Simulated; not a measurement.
Structure: SO2 (from a published structure), at its r2SCAN+rVV10 minimum. It is orthorhombic, Aea2 (No. 41); a = 5.855 Å, b = 5.790 Å, c = 5.991 Å in the conventional setting, 16.92 Å³ an atom. S has 2 O at 1.44 Å; O has 1 S at 1.44 Å.

```cif
data_structure
_symmetry_space_group_name_H-M 'P 1'
_symmetry_Int_Tables_number 1
_cell_length_a 5.8552
_cell_length_b 4.1657
_cell_length_c 4.1657
_cell_angle_alpha 88.044
_cell_angle_beta 90.000
_cell_angle_gamma 90.000
_cell_volume 101.55
loop_
_atom_site_label
_atom_site_type_symbol
_atom_site_fract_x
_atom_site_fract_y
_atom_site_fract_z
_atom_site_occupancy
S1 S 0.00000 0.99390 0.99390 1
S2 S 0.50000 0.49390 0.49390 1
O1 O 0.14384 0.27501 0.96709 1
O2 O 0.85616 0.96709 0.27501 1
O3 O 0.35616 0.77501 0.46709 1
O4 O 0.64384 0.46709 0.77501 1
```

5 runs of a PAW code on this cell differ in the functional (and in the settings that go with it). Levels are in eV from each run's valence top; v1 is the last filled band, c1 the first empty one.

Run A, mean stress -0.8 GPa (compression positive):
```
point     v5     v3     v1    c1    c2    c3
    Γ  -1.74  -1.36  -0.76  2.45  2.91  6.91
    Y  -1.54  -1.06   0.00  3.34  3.58  5.86
   C₀  -1.54  -1.07   0.00  3.34  3.58  5.87
```

Run B, mean stress -3.3 GPa (compression positive):
```
point     v5     v3     v1    c1    c2     c3
    Γ  -1.81  -1.53  -0.82  6.20  6.73  11.02
    Y  -1.71  -1.36   0.00  7.22  7.52   9.97
   C₀  -1.71  -1.36   0.00  7.21  7.52   9.97
```

Run C, mean stress -0.6 GPa (compression positive):
```
point     v5     v3     v1    c1    c2    c3
    Γ  -1.68  -1.44  -0.80  4.87  5.36  9.62
    Y  -1.59  -1.23   0.00  5.83  6.11  8.56
   C₀  -1.59  -1.23   0.00  5.82  6.11  8.57
```

Run D, mean stress -3.1 GPa (compression positive):
```
point     v5     v3     v1    c1    c2    c3
    Γ  -1.77  -1.49  -0.82  5.05  5.56  9.94
    Y  -1.67  -1.32   0.00  6.03  6.33  8.88
   C₀  -1.68  -1.32   0.00  6.03  6.33  8.88
```

Run E, mean stress +0.7 GPa (compression positive):
```
point     v5     v3     v1    c1    c2    c3
    Γ  -1.73  -1.34  -0.77  2.81  3.27  7.67
    Y  -1.52  -1.13   0.00  3.70  3.96  6.62
   C₀  -1.53  -1.13   0.00  3.70  3.96  6.63
```

Question: Match the runs to LDA, r2SCAN, DDH-PBE0, PBE0, r2SCAN0.

Answer: A is LDA, B is DDH-PBE0, C is PBE0, D is r2SCAN0, E is r2SCAN. In order of the gap: LDA 2.45, r2SCAN 2.81, PBE0 4.87, r2SCAN0 5.05, DDH-PBE0 6.20 eV.

No spin polarisation; the structure comes from an open crystallographic database, the properties from the calculation.

The stress of a hybrid is loosely converged in these runs.

The meshes of the hybrids are coarse, so their gaps aren't converged to the digits shown.
